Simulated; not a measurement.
**LDA, PBE, PBEsol and r²SCAN on LaMg**

```
La Mg
1.0
     3.96500    0.00000    0.00000
     0.00000    3.96500    0.00000
     0.00000    0.00000    3.96500
La Mg
1 1
Direct
  0.50000 0.50000 0.50000
  0.00000 0.00000 0.00000
```

Atom numbers follow the list: La1, Mg2.

The cell is COD entry 9008820, as deposited and not checked against the literature; nothing was relaxed.

No spin–orbit coupling, which matters for the heavy atoms here.

One fixed cell is solved with several functionals by full-potential LAPW, scalar-relativistically. A positive pressure means that the functional wants a larger cell.

Sampling and basis: a Γ-centred 10×10×10 k mesh, Fermi–Dirac smearing of 0.08 eV, basis error target 0.25 meV/atom, no spin polarisation.

(1) Order the settings by the pressure that they give at this fixed cell, lowest first.
A. r²SCAN
B. PBE
C. LDA
D. PBEsol

## Answers

(1) C (-2.71 GPa), D (-1.41 GPa), B (0.07 GPa), A (0.41 GPa).

Run times: 4 timed runs behind this (inputs of 2 atoms) took 12 to 16 s of wall time each, on one thread of AMD EPYC 7B13 (Zen 3), where recorded. Some hosts were shared, and the program was a development build.
